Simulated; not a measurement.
# MoCl3: one cell, many SCF starts, part 2 of 2

Wanted: the lowest electronic state of MoCl3 in this cell. One SCF may end in a higher state, so several starts are tried. We look at MoCl3: the deposited crystal structure (space group C2/m), with 8 atoms per cell. Source: COD entry 5910110, which need not be the ambient phase.

DFT PBE, PAW, plane waves, scalar-relativistic.

## 8. A moment on one site alone, plain SCF

Contents of input.yaml:

```yaml
crystal:
  lattice:
    - [3.046, -4.8725, 0.0]
    - [3.046, 4.8725, 0.0]
    - [-1.96094, 0.0, 5.98832]
  atoms:
    - { symbol: Mo, position: [0.1417, 0.8583, 0.0], spin: 2.0 }
    - { symbol: Mo, position: [0.8583, 0.1417, 0.0] }
    - { symbol: Cl, position: [0.891, 0.551, 0.223] }
    - { symbol: Cl, position: [0.449, 0.109, 0.777] }
    - { symbol: Cl, position: [0.109, 0.449, 0.777] }
    - { symbol: Cl, position: [0.551, 0.891, 0.223] }
    - { symbol: Cl, position: [0.266, 0.266, 0.274] }
    - { symbol: Cl, position: [0.734, 0.734, 0.726] }
magnetization:
  spin_polarized: true
hamiltonian:
  xc: pbe
  pseudopotentials: { kind: paw }
basis:
  ecutwfc: 420
kpoints:
  mp_grid: { grid: [5, 5, 4] }
scf:
  occupations: { method: fermi_dirac, width: 0.1 }
  lower_state_search: "off"
output:
  forces: true
  stress: true
```

Standard output, shortened:

```text
[... 14 lines as in an earlier run ...]
Magnetic group: BNS 5.13 (UNI 20), of the structure as read, at distance tolerance 5.6e-5 Å
[... 7 lines as in an earlier run ...]
Starting moments: Σ|m| = 2 μB on 1 of 8 sites
[... 2 lines as in an earlier run ...]
SCF iter   1: F=—  HF=-16396.070306 eV  |F-HF|=—  |Δ(HF+E_count)|=         —  Δρ=3.08e-2 (↑3.08e-2 ↓2.53e-2)  dr2=3.15e0  dr2_m=7.18e-1  M=0.694 μB ∫|m|=1.792 μB  β_m=0.30  ethr=3.10e-3  ⟨swp⟩=7.2  Hψ=11903  notcnv=0
[...]
[... 1 line as in an earlier run ...]
[...]
spin-set hold released at iteration 9 (site moments contracting): the magnetisation degrees of freedom join the quasi-Newton model from the next iteration; the mixer history was flushed
[...]
SCF iter  17: F=-16395.853981 eV  HF=-16395.853981 eV  |F-HF|=1.02e-10  |Δ(HF+E_count)|=   3.30e-8  Δρ=8.41e-7 (↑8.41e-7 ↓7.30e-7)  dr2=6.49e-9  dr2_m=5.64e-10  M=0.000 μB ∫|m|=3.808 μB  ethr=1.18e-10  ⟨swp⟩=2.0  Hψ=9998  notcnv=0
[...]
SCF converged after 17 iterations
Magnetization: 0.0000 μB (35.0000 up, 35.0000 down)
Absolute magnetization: 3.8044 μB (∫|ρ↑−ρ↓|, with the PAW one-centre terms)
Spin contamination: 1.5452 ħ² per cell (⟨S²⟩ above its minimum at these occupations)
[...]
Free energy (F): -16395.853981 eV
[...]
E sigma→0 (E₀):  -16395.852507 eV
Entropy (-TS):   -0.002948 eV (-0.368 meV/atom)
Fermi energy:    6.994204 eV
[... 30 lines left out: energy terms, forces, stress ...]
```

Wall time 45 s (2 threads of an Arm CPU, shared host); peak memory 0.63 GiB.

The run ends in the same state as step 3 (antiferromagnetic); it took 17 iterations.

## 9. Parallel moments, Broyden mixing, no switch to direct minimisation

Edit input.yaml of step 8 so:

```diff
@@ -7,3 +7,3 @@
     - { symbol: Mo, position: [0.1417, 0.8583, 0.0], spin: 2.0 }
-    - { symbol: Mo, position: [0.8583, 0.1417, 0.0] }
+    - { symbol: Mo, position: [0.8583, 0.1417, 0.0], spin: 2.0 }
     - { symbol: Cl, position: [0.891, 0.551, 0.223] }
@@ -26,2 +26,4 @@
   lower_state_search: "off"
+  algorithm: density_mixing
+  mixing: { algorithm: broyden, beta: 0.3 }
 output:
```

Standard output, shortened:

```text
[... 22 lines as in an earlier run ...]
Starting moments: Σ|m| = 4 μB on 2 of 8 sites
[... 2 lines as in an earlier run ...]
SCF iter   1: F=—  HF=-16395.697248 eV  |F-HF|=—  |Δ(HF+E_count)|=         —  Δρ=3.88e-2 (↑3.88e-2 ↓3.20e-2)  dr2=3.20e0  dr2_m=1.48e0  M=2.168 μB ∫|m|=2.478 μB  β_m=0.30  ethr=3.10e-3  ⟨swp⟩=7.7  Hψ=12408  notcnv=0
[...]
[... 1 line as in an earlier run ...]
[...]
spin-set hold released at iteration 7 (site moments contracting): the magnetisation degrees of freedom join the quasi-Newton model from the next iteration; the mixer history was flushed
[...]
SCF iter  18: F=-16395.534233 eV  HF=-16395.534233 eV  |F-HF|=5.49e-8  |Δ(HF+E_count)|=   2.62e-7  Δρ=3.09e-6 (↑2.94e-6 ↓3.09e-6)  dr2=4.42e-8  dr2_m=8.04e-10  M=1.979 μB ∫|m|=2.116 μB  ethr=1.43e-10  ⟨swp⟩=3.9  Hψ=8142  notcnv=0
[...]
this state was not tested for a lower state beside it, because the mixer in use, unlike msr1, does not test its closes by its own steps (another_mixer; see scf.mixing.algorithm and scf.lower_state_search)
SCF converged after 18 iterations
Magnetization: 1.9790 μB (35.9895 up, 34.0105 down)
Absolute magnetization: 2.1143 μB (∫|ρ↑−ρ↓|, with the PAW one-centre terms)
Spin contamination: 0.0130 ħ² per cell (⟨S²⟩ above its minimum at these occupations)
[...]
Free energy (F): -16395.534233 eV
[...]
E sigma→0 (E₀):  -16395.500891 eV
Entropy (-TS):   -0.066683 eV (-8.335 meV/atom)
Fermi energy:    6.926739 eV
[... 30 lines left out: energy terms, forces, stress ...]
```

Run time: 26 s. Hardware: 2 threads of an Arm CPU, shared host; peak memory 0.66 GiB.

This is the state of step 2 again (ferromagnetic), after 18 iterations.

## 10. Parallel moments, spin not held back in the first iterations, no switch to direct minimisation

Edit input.yaml of step 9 so:

```diff
@@ -27,3 +27,3 @@
   algorithm: density_mixing
-  mixing: { algorithm: broyden, beta: 0.3 }
+  mixing: { spin_hold: "off" }
 output:
```

Standard output, shortened:

```text
[... 22 lines as in an earlier run ...]
Starting moments: Σ|m| = 4 μB on 2 of 8 sites
[... 2 lines as in an earlier run ...]
SCF iter   1: F=—  HF=-16395.697248 eV  |F-HF|=—  |Δ(HF+E_count)|=         —  Δρ=3.88e-2 (↑3.88e-2 ↓3.20e-2)  dr2=3.20e0  dr2_m=1.48e0  M=2.168 μB ∫|m|=2.478 μB  β_m=0.30  ethr=3.10e-3  ⟨swp⟩=7.7  Hψ=12408  notcnv=0
[...]
[... 1 line as in an earlier run ...]
[...]
SCF iter  11: F=-16395.534233 eV  HF=-16395.534233 eV  |F-HF|=6.39e-9  |Δ(HF+E_count)|=   9.99e-8  Δρ=1.01e-6 (↑1.01e-6 ↓9.59e-7)  dr2=8.92e-9  dr2_m=2.73e-10  M=1.979 μB ∫|m|=2.116 μB  ethr=1.43e-10  ⟨swp⟩=4.0  Hψ=9087  notcnv=0
[...]
SCF converged after 11 iterations
Magnetization: 1.9790 μB (35.9895 up, 34.0105 down)
Absolute magnetization: 2.1144 μB (∫|ρ↑−ρ↓|, with the PAW one-centre terms)
Spin contamination: 0.0130 ħ² per cell (⟨S²⟩ above its minimum at these occupations)
[...]
Free energy (F): -16395.534233 eV
[...]
E sigma→0 (E₀):  -16395.500896 eV
Entropy (-TS):   -0.066675 eV (-8.334 meV/atom)
Fermi energy:    6.926737 eV
[... 30 lines left out: energy terms, forces, stress ...]
```

Wall time 18 s (2 threads of an Arm CPU, shared host); peak memory 0.66 GiB.

This is the state of step 2 again (ferromagnetic), after 11 iterations.

## 11. Comparing the starts

```
step  iterations  state  moments of Mo1 Mo2 (μB)  total (μB)  gap (eV)  pressure (GPa)  above lowest (meV/atom)
   2          15      2                0.66 0.66        1.98      0.30            -0.3                     40.0
   3          15      1               1.26 -1.26        0.00      1.29             0.5                      0.0
   4           7      3                0.00 0.00        0.00      0.04            -1.3                     54.3
   5          17      2                0.66 0.66        1.98      0.30            -0.3                     40.0
   6          31      2                0.66 0.66        1.98      0.30            -0.3                     40.0
   7          14      1               1.26 -1.26        0.00      1.29             0.5                      0.0
   8          17      1               1.26 -1.26        0.00      1.29             0.5                      0.0
   9          18      2                0.66 0.66        1.98      0.30            -0.3                     40.0
  10          11      2                0.66 0.66        1.98      0.30            -0.3                     40.0
```

States are numbered from the lowest. Starts by step: 2 parallel moments, plain SCF; 3 opposed moments +-, plain SCF; 4 no spin polarisation; 5 spin on, no moments given (the program may seed its own), plain SCF; 6 parallel moments scaled by 0.03, plain SCF; 7 moments +- scaled by 0.65, plain SCF; 8 a moment on one site alone, plain SCF; 9 parallel moments, Broyden mixing, no switch to direct minimisation; 10 parallel moments, spin not held back in the first iterations, no switch to direct minimisation.

The 9 runs of this session took 4.6 min in all, from 6.9 s to 50 s each.

Decimal logarithm of the largest residual (eV) by iteration, counted through all cycles of a run (7 of the 9 runs):

```
iteration  step 2  step 3  step 4  step 5  step 6  step 7  step 8
        1     0.5     0.5    -1.8     1.0     0.5     0.5     0.5
        2     0.3     0.2    -2.5     0.6     0.3     0.2     0.3
        3    -0.4    -0.6    -3.3     0.5    -0.6    -0.9    -0.6
        4    -0.6    -0.9    -4.6    -0.1    -1.2    -1.6    -0.7
        5    -0.9    -2.3    -5.7    -0.5    -1.6    -2.2    -1.2
        6    -1.1    -2.9    -6.2    -1.2    -2.2    -2.7    -1.8
        9    -3.4    -4.8       -    -3.0    -4.1    -3.3    -2.9
       12    -5.0    -6.2       -    -4.6    -3.6    -5.5    -4.0
       15    -8.6    -8.9       -    -7.0    -3.1       -    -6.1
       17       -       -       -    -9.2    -2.8       -    -8.2
       20       -       -       -       -    -2.1       -       -
       23       -       -       -       -    -1.6       -       -
       26       -       -       -       -    -2.9       -       -
       28       -       -       -       -    -4.3       -       -
       31       -       -       -       -    -7.7       -       -
```

## 12. Results

What follows sums up all 2 parts.

| quantity | value |
| --- | --- |
| distinct states | 3 from 9 converged runs |
| lowest state from plain starts | antiferromagnetic |
| its moments | Mo1 1.26, Mo2 -1.26 μB |
| total moment | 0.00 μB per cell |
| gap on the k-mesh | 1.29 eV |
| pressure | 0.5 GPa |
| largest force | 0.786 eV/Å |
| next state | ferromagnetic, 40.0 meV/atom higher |
| highest state | non-magnetic (no spin polarisation), 54.3 meV/atom higher |

9 runs converged, to 3 different states. Switching spin polarisation off costs 54.3 meV/atom in free energy, smearing entropy included. The best ferromagnetic state lies 40.0 meV/atom above the best antiferromagnetic one. A lower state than any found can't be excluded.
